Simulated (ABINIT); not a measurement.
# BaC2 (I4/mmm) in ABINIT: notebook

The runs below take BaC2 through positron lifetime, with LDA, PBEsol.

Everything below comes from runs of ABINIT 10.8.3 (patched build). Logs are shortened: lines on timing, memory, paths and dates and some standing lists are left out, and cuts for length are marked. The log counts tension as positive stress, the text compression.

## Step 1: The structure

Symmetry: I4/mmm, No. 139, tetragonal system. Conventional cell: a = 4.407 Å, b = 4.407 Å, c = 7.269 Å, α = 90.00°, β = 90.00°, γ = 90.00°. Ba (site symmetry 4/mmm) is surrounded by 10 C at 3.00 to 3.18 Å. C (site symmetry 4mm) has 1 C at 1.26 Å as nearest neighbours.

The cell comes from a database or a generator and needn't be the stable form of this composition.

## Step 2: Positron lifetime, LDA

The input, run.abi:

```
# Datasets
ndtset 2

# Pseudopotentials
pp_dirpath "./"
pseudos "Ba.LDA_PW-JTH.xml, C.LDA_PW-JTH.xml"

# Structure
acell 3*1.0 Angstrom
rprim
    -2.2035210000     2.2035210000     3.6344930000
     2.2035210000    -2.2035210000     3.6344930000
     2.2035210000     2.2035210000    -3.6344930000
ntypat 2
znucl 56 6
natom 3
typat 1 2 2
xred
            0.0            0.0            0.0
   0.4129920000   0.4129920000            0.0
   0.5870080000   0.5870080000            0.0

# Plane-wave basis
ecut 14.0
pawecutdg 28.0
pawovlp -1

# Exchange and correlation
ixc 7

# SCF cycle
nstep 80

# Output
iomode 3
prteig 0
prtebands 0
prtwf 0

# Dataset 1: electrons
kptopt1 1
ngkpt1 6 6 6
nshiftk1 1
shiftk1 0.0 0.0 0.0
nband1 13
occopt1 3
tsmear1 0.05 eV
tolvrs1 1.0e-10
prtden1 1

# Dataset 2: positron in the electrons' density
positron2 1
ixcpositron2 1
getden2 1
kptopt2 0
nkpt2 1
kpt2 0.0 0.0 0.0
nband2 1
occopt2 2
occ2 1.0
posocc2 1.0
toldfe2 1.0e-7
nline2 10
nnsclo2 2
optforces2 0
optstress2 0
prtden2 0
```

Potentials or basis: JTH PAW LDA v2.0.

Run with:

```bash
> abinit run.abi > log 2>&1
```

run.abo:

```text
.Version 10.8.3 of ABINIT
 DATASET    1 : space group I4/m m m (#139); Bravais tI (body-center tetrag.)
================================================================================
 Values of the parameters that define the memory need for DATASET  1.
     intxc =       0    ionmov =       0      iscf =      17    lmnmax =      18
     lnmax =       6     mgfft =      32  mpssoang =       3    mqgrid =    3001
     natom =       3  nloc_mem =       2    nspden =       1   nspinor =       1
    nsppol =       1      nsym =      16    n1xccc =       1    ntypat =       2
    occopt =       3   xclevel =       1
       mpw =        1206          nfft =       32768          nkpt =          30
 PAW method is used; the additional fine FFT grid is defined by:
   mgfftf=        45    nfftf =     91125
================================================================================
================================================================================

 DATASET    2 : space group I4/m m m (#139); Bravais tI (body-center tetrag.)
================================================================================
 Values of the parameters that define the memory need for DATASET  2.
     intxc =       0    ionmov =       0      iscf =      17    lmnmax =      18
     lnmax =       6     mgfft =      32  mpssoang =       3    mqgrid =    3001
     natom =       3  nloc_mem =       2    nspden =       1   nspinor =       1
    nsppol =       1      nsym =      16    n1xccc =       1    ntypat =       2
    occopt =       2   xclevel =       1
       mpw =         588          nfft =       32768          nkpt =           1
 PAW method is used; the additional fine FFT grid is defined by:
   mgfftf=        45    nfftf =     91125
================================================================================
================================================================================

--------------------------------------------------------------------------------
------------- Echo of variables that govern the present computation ------------
--------------------------------------------------------------------------------
 -outvars: echo values of preprocessed input variables --------
            acell      1.8897261259E+00  1.8897261259E+00  1.8897261259E+00 Bohr
              amu      1.37327000E+02  1.20110000E+01
             ecut      1.40000000E+01 Hartree
           getden1          0
           getden2          1
              ixc           7
           jdtset        1    2
           kptopt1          1
           kptopt2          0
         kptrlatt        6    0    0      0    6    0      0    0    6
          kptrlen1     4.99686144E+01
          kptrlen2     3.00000000E+01
            natom           3
            nband1         13
            nband2          1
           ndtset           2
            ngfft          32      32      32
          ngfftdg          45      45      45
             nkpt1         30
             nkpt2          1
            nline1          4
            nline2         10
           nnsclo1          0
           nnsclo2          2
            nstep          80
             nsym          16
           ntypat           2
           occopt1          3
           occopt2          2
        optforces1          2
        optforces2          0
        optstress1          1
        optstress2          0
        pawecutdg      2.80000000E+01 Hartree
          pawovlp     -1.0000000000E+00
         positron1          0
         positron2          1
           prtden1          1
           prtden2          0
        prtebands           0
           prteig           0
            prtwf           0
            rprim     -2.2035210000E+00  2.2035210000E+00  3.6344930000E+00
                       2.2035210000E+00 -2.2035210000E+00  3.6344930000E+00
                       2.2035210000E+00  2.2035210000E+00 -3.6344930000E+00
           shiftk1     0.00000000E+00  0.00000000E+00  0.00000000E+00
           shiftk2     5.00000000E-01  5.00000000E-01  5.00000000E-01
          spgroup         139
           toldfe1     0.00000000E+00 Hartree
           toldfe2     1.00000000E-07 Hartree
           tolvrs1     1.00000000E-10
           tolvrs2     0.00000000E+00
           tsmear1     1.83746611E-03 Hartree
           tsmear2     1.00000000E-02 Hartree
            typat      1  2  2
           useylm           1
           xangst      0.0000000000E+00  0.0000000000E+00  0.0000000000E+00
                       1.3441296315E-17  5.4171234042E-17  3.0020330661E+00
                       6.3596610099E-17  3.2504758015E-17  4.2669529339E+00
            xcart      0.0000000000E+00  0.0000000000E+00  0.0000000000E+00
                       2.5400368813E-17  1.0236879624E-16  5.6730203159E+00
                       1.2018017562E-16  6.1425090438E-17  8.0633724372E+00
             xred      0.0000000000E+00  0.0000000000E+00  0.0000000000E+00
                       4.1299200000E-01  4.1299200000E-01  1.5341930110E-17
                       5.8700800000E-01  5.8700800000E-01  2.1806320002E-17
            znucl       56.00000    6.00000

================================================================================

 chkinp: Checking input parameters for consistency, jdtset=   1.

 chkinp: Checking input parameters for consistency, jdtset=   2.

================================================================================
== DATASET  1 ==================================================================

--- !DatasetInfo
iteration_state: {dtset: 1, }
dimensions: {natom: 3, nkpt: 30, mband: 13, nsppol: 1, nspinor: 1, nspden: 1, mpw: 1206, }
cutoff_energies: {ecut:  14.0, pawecutdg:  28.0, }
[... 279 lines left out ...]
lattice_lengths: [   9.04714,    9.04714,    9.04714, ]
lattice_angles: [125.192, 125.192,  81.220, ] # degrees, (23, 13, 12)
lattice_volume:   4.7635949E+02
convergence: {deltae:  1.175E-08, res2:  2.385E-04, residm:  4.414E-18, diffor:  0.000E+00, }
etotal    :  -3.78209365E+01
entropy   :   0.00000000E+00
fermie    :  -3.44081312E-01
cartesian_stress_tensor: null
pressure_GPa: null
xred      :
- [  0.0000E+00,   0.0000E+00,   0.0000E+00, Ba]
- [  4.1299E-01,   4.1299E-01,   1.5342E-17,  C]
- [  5.8701E-01,   5.8701E-01,   2.1806E-17,  C]
cartesian_forces: null
force_length_stats: {min: null, max: null, mean: null, }
...

 Integrated electronic density in atomic spheres:
 ------------------------------------------------
 Atom  Sphere_radius  Integrated_density
    1        2.31519          0.01707451
    2        1.50737          0.00823466
    3        1.50737          0.00823466

--------------------------------------------------------------------------------
 Results for electron-positron annihilation:

2 computations of positron lifetime have been performed (with different enhancement factors).

########## Lifetime computation 1

 # Zero-positron density limit of Arponen and Pajanne provided by Boronski & Nieminen
   Ref.: Boronski and R.M. Nieminen, Phys. Rev. B 34, 3820 (1986)
 # Enhancement factor of Boronski & Nieminen
   Ref.: Boronski and R.M. Nieminen, Phys. Rev. B 34, 3820 (1986)

 Positron lifetime                         (ps)   =  2.73301014E+02
 Positron lifetime with IPM for core elec. (ps)   =  2.74760249E+02
 Annihilation rate                         (ns-1) =  3.65896923E+00
 Annihilation rate with IPM for core elec. (ns-1) =  3.63953666E+00

 Annihilation rate core/valence decomposition:
   Core    contribution to ann.rate          (ns-1) =  9.88089901E-02
   Valence contribution to ann.rate          (ns-1) =  3.56016024E+00
   Core    contribution to ann.rate with IPM (ns-1) =  7.56494701E-02
   Valence contribution to ann.rate with IPM (ns-1) =  3.56388719E+00

 Annihilation rate PAW decomposition:
   Plane-wave contribution to ann.rate          (ns-1) =  3.58436285E+00
   Plane-wave valence contribution to ann.rate  (ns-1) =  3.56452319E+00
   On-site core contribution to ann.rate        (ns-1) =  7.89693238E-02
   On-site valence contribution to ann.rate     (ns-1) = -4.36295285E-03
   Plane-wave contribution to ann.rate with IPM (ns-1) =  3.57673025E+00
   Plane-wave core contrb. to ann.rate with IPM (ns-1) =  8.96708300E-03

########## Lifetime computation 2

 # Zero-positron density limit of Arponen and Pajanne provided by Boronski & Nieminen
   Ref.: Boronski and R.M. Nieminen, Phys. Rev. B 34, 3820 (1986)
 # Enhancement factor of Boronski & Nieminen IN THE RPA LIMIT
   Ref.: Boronski and R.M. Nieminen, Phys. Rev. B 34, 3820 (1986)

 Positron lifetime                         (ps)   =  2.33131717E+02
 Positron lifetime with IPM for core elec. (ps)   =  2.34193553E+02
 Annihilation rate                         (ns-1) =  4.28942065E+00
 Annihilation rate with IPM for core elec. (ns-1) =  4.26997236E+00

 Annihilation rate core/valence decomposition:
   Core    contribution to ann.rate          (ns-1) =  9.85936308E-02
   Valence contribution to ann.rate          (ns-1) =  4.19082702E+00
   Core    contribution to ann.rate with IPM (ns-1) =  7.56494701E-02
   Valence contribution to ann.rate with IPM (ns-1) =  4.19432289E+00

 Annihilation rate PAW decomposition:
   Plane-wave contribution to ann.rate          (ns-1) =  4.21481532E+00
   Plane-wave valence contribution to ann.rate  (ns-1) =  4.19519098E+00
   On-site core contribution to ann.rate        (ns-1) =  7.89692949E-02
   On-site valence contribution to ann.rate     (ns-1) = -4.36396550E-03
   Plane-wave contribution to ann.rate with IPM (ns-1) =  4.20716675E+00
   Plane-wave core contrb. to ann.rate with IPM (ns-1) =  8.96708300E-03

      (*) IPM=Independent particle Model

================================================================================

 ----iterations are completed or convergence reached----

 Mean square residual over all n,k,spin=   44.139E-19; max=  44.139E-19
 reduced coordinates (array xred) for    3 atoms
       0.000000000000      0.000000000000      0.000000000000
       0.412992000000      0.412992000000      0.000000000000
       0.587008000000      0.587008000000      0.000000000000
 rms dE/dt=  0.0000E+00; max dE/dt=  0.0000E+00; dE/dt below (all hartree)
    1       0.000000000000      0.000000000000      0.000000000000
    2       0.000000000000      0.000000000000      0.000000000000
    3       0.000000000000      0.000000000000      0.000000000000

 cartesian coordinates (angstrom) at end:
    1      0.00000000000000     0.00000000000000     0.00000000000000
    2      0.00000000000000     0.00000000000000     3.00203306611200
    3      0.00000000000000     0.00000000000000     4.26695293388800
 length scales=  1.889726125908  1.889726125908  1.889726125908 bohr
              =  1.000000000000  1.000000000000  1.000000000000 angstroms
 Fermi (or HOMO) energy (hartree) =  -0.34408   Average Vxc (hartree)=  -0.30842
 Eigenvalues (hartree) for nkpt=   1  k points:
 kpt#   1, nband=  1, wtk=  1.00000, kpt=  0.0000  0.0000  0.0000 (reduced coord)
  -0.34408

--- !EnergyTerms
iteration_state     : {dtset: 2, }
comment             : Components of total free energy in Hartree
kinetic             :  6.30081546538626E-02
local_psp           : -3.66843904830814E-01
PAW spherical_terms :  2.92942284545936E-03
positronic          : -3.00906327331487E-01
electronic          : -3.74768551732590E+01
electron_positron_interaction: -4.27937786563982E-02
total_energy        : -3.78205552792469E+01
total_energy_eV     : -1.02914973774106E+03
...

--- !EnergyTermsDC
iteration_state     : {dtset: 2, }
comment             : '"Double-counting" decomposition of free energy'
band_energy         : -3.44081312259927E-01
PAW spherical_terms :  0.00000000000000E+00
electron_positron_dc:  4.27937726760960E-02
positronic          : -3.01287539583830E-01
electronic          : -3.74768551732590E+01
electron_positron_interaction: -4.27937786563982E-02
total_energy_dc     : -3.78209364914993E+01
total_energy_dc_eV  : -1.02916011105490E+03
...

== END DATASET(S) ==============================================================
================================================================================

 -outvars: echo values of variables after computation  --------
            acell      1.8897261259E+00  1.8897261259E+00  1.8897261259E+00 Bohr
           etotal1    -3.7476855173E+01
           etotal2    -3.7820936491E+01
            fcart1     1.1109203620E-18  5.3267920329E-19 -0.0000000000E+00
                      -2.5028164926E-18 -1.3463341753E-18  1.0117562798E-02
                       1.3918961307E-18  8.1365497199E-19 -1.0117562798E-02
            fcart2     9.9999999999E+99  9.9999999999E+99  9.9999999999E+99
                       9.9999999999E+99  9.9999999999E+99  9.9999999999E+99
                       9.9999999999E+99  9.9999999999E+99  9.9999999999E+99
            rprim     -2.2035210000E+00  2.2035210000E+00  3.6344930000E+00
                       2.2035210000E+00 -2.2035210000E+00  3.6344930000E+00
                       2.2035210000E+00  2.2035210000E+00 -3.6344930000E+00
           strten1     1.3716343800E-04  1.3716343800E-04  1.9276178288E-04
                       0.0000000000E+00  0.0000000000E+00  0.0000000000E+00
           strten2     9.9999999999E+99  9.9999999999E+99  9.9999999999E+99
                       9.9999999999E+99  9.9999999999E+99  9.9999999999E+99
           xangst      0.0000000000E+00  0.0000000000E+00  0.0000000000E+00
                       1.3441296315E-17  5.4171234042E-17  3.0020330661E+00
                       6.3596610099E-17  3.2504758015E-17  4.2669529339E+00
             xred      0.0000000000E+00  0.0000000000E+00  0.0000000000E+00
                       4.1299200000E-01  4.1299200000E-01  1.5341930110E-17
                       5.8700800000E-01  5.8700800000E-01  2.1806320002E-17
 Calculation completed.
```

It took 15 s on 1 thread of Intel Xeon Platinum 8488C (Sapphire Rapids), shared host; peak memory 0.09 GiB.

What came out:

```yaml
Free_energy: -1019.7972 eV
Largest_force: 0.520 eV/Å
Band_gap_on_the_k_mesh: 1.46 eV, indirect (least direct gap 2.18 eV)
Positron_lifetime_one_positron_a_cell: 273 ps
Positron_lifetime_core_in_the_independent-particle_model: 234 ps
Positron_lifetime: 233 ps
```

Forces in eV/Å, atoms in the order of the input:
```
Ba   0.000  0.000  0.000
C    0.000  0.000  0.520
C    0.000  0.000 -0.520
```

Caveat: the cutoff is too short for stress, so the log's stress isn't used; this set's barium file shifts pressures by 1.5 GPa and gaps by 0.1 eV against other sets; the PAW basis is incomplete for the positron; the atomic spheres overlap; spin-orbit coupling is left out, which moves the levels of the heavy elements.

(Continued in part 2 of 2.)
